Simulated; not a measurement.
Geometry optimisation: input, command and trajectory.

```yaml
crystal:
  lattice:
    - [0.0, 3.79, 3.79]
    - [3.79, 0.0, 3.79]
    - [3.79, 3.79, 0.0]
  atoms:
    - { symbol: Zr, position: [0.5, 0.5, 0.5] }
    - { symbol: Zr, position: [0.75, 0.75, 0.75] }
    - { symbol: Mo, position: [0.125, 0.125, 0.125] }
    - { symbol: Mo, position: [0.625, 0.125, 0.125] }
    - { symbol: Mo, position: [0.125, 0.125, 0.625] }
    - { symbol: Mo, position: [0.125, 0.625, 0.125] }
basis:
  ecutwfc: 420
kpoints:
  mp_grid: { grid: [8, 8, 8] }
hamiltonian:
  xc: pbe
scf:
  occupations: { method: gaussian, width: 0.1 }
output:
  forces: true
  stress: true
  eigenvalues: true
relax:
  adjacent_minimum: "off"
  f_tol: 0.005
  max_steps: 80
  cell: { stress_tol: 0.05 }
```

```bash
dft run input.yaml --threads 2 --pin off --max-ram 5120MiB --backend cpu --events-out ev --progress --plain --runs-dir out
```

Method: DFT PBE, scalar-relativistic, plane waves, PAW.

Of 5 frames 4 are shown, positions in Å and forces in eV/Å; the SCF threshold varies from step to step. Steps run on the plane waves of an earlier cell, with a Pulay correction in the pressure. The basis is chosen afresh for the last frame, the zero of the energies, and at times for earlier ones too; energy and pressure step there, also at an unchanged geometry. The mark taken_back stands on steps that the optimiser undid.

```xyz
6
Lattice="0.0000 3.7900 3.7900 3.7900 0.0000 3.7900 3.7900 3.7900 0.0000" Properties=species:S:1:pos:R:3:forces:R:3 pbc="T T T" step=1 free_energy_over_end_meV_per_atom=1.40 pressure_GPa=2.19
Zr    3.7900    3.7900    3.7900    0.0000    0.0000    0.0000
Zr    5.6850    5.6850    5.6850    0.0000    0.0000    0.0000
Mo    0.9475    0.9475    0.9475    0.0000    0.0000    0.0000
Mo    0.9475    2.8425    2.8425    0.0000    0.0000    0.0000
Mo    2.8425    2.8425    0.9475    0.0000    0.0000    0.0000
Mo    2.8425    0.9475    2.8425    0.0000    0.0000    0.0000
6
Lattice="0.0000 3.8311 3.8311 3.8311 0.0000 3.8311 3.8311 3.8311 0.0000" Properties=species:S:1:pos:R:3:forces:R:3 pbc="T T T" step=2 free_energy_over_end_meV_per_atom=4.87 pressure_GPa=-3.82 taken_back
Zr    3.8311    3.8311    3.8311    0.0000    0.0000    0.0000
Zr    5.7466    5.7466    5.7466    0.0000    0.0000    0.0000
Mo    0.9578    0.9578    0.9578    0.0000    0.0000    0.0000
Mo    0.9578    2.8733    2.8733    0.0000    0.0000    0.0000
Mo    2.8733    2.8733    0.9578    0.0000    0.0000    0.0000
Mo    2.8733    0.9578    2.8733    0.0000    0.0000    0.0000
6
Lattice="0.0000 3.8048 3.8048 3.8048 0.0000 3.8048 3.8048 3.8048 0.0000" Properties=species:S:1:pos:R:3:forces:R:3 pbc="T T T" step=3 free_energy_over_end_meV_per_atom=0.05 pressure_GPa=-0.07
Zr    3.8048    3.8048    3.8048    0.0000    0.0000    0.0000
Zr    5.7071    5.7071    5.7071    0.0000    0.0000    0.0000
Mo    0.9512    0.9512    0.9512    0.0000    0.0000    0.0000
Mo    0.9512    2.8536    2.8536    0.0000    0.0000    0.0000
Mo    2.8536    2.8536    0.9512    0.0000    0.0000    0.0000
Mo    2.8536    0.9512    2.8536    0.0000    0.0000    0.0000
6
Lattice="0.0000 3.8043 3.8043 3.8043 0.0000 3.8043 3.8043 3.8043 0.0000" Properties=species:S:1:pos:R:3:forces:R:3 pbc="T T T" step=5 free_energy_over_end_meV_per_atom=0.00 pressure_GPa=0.00
Zr    3.8043    3.8043    3.8043    0.0000    0.0000    0.0000
Zr    5.7065    5.7065    5.7065    0.0000    0.0000    0.0000
Mo    0.9511    0.9511    0.9511    0.0000    0.0000    0.0000
Mo    0.9511    2.8532    2.8532    0.0000    0.0000    0.0000
Mo    2.8532    2.8532    0.9511    0.0000    0.0000    0.0000
Mo    2.8532    0.9511    2.8532    0.0000    0.0000    0.0000
```

It took 25 s on 2 threads of Arm Neoverse V1, with other jobs on the host, peak memory 0.47 GiB.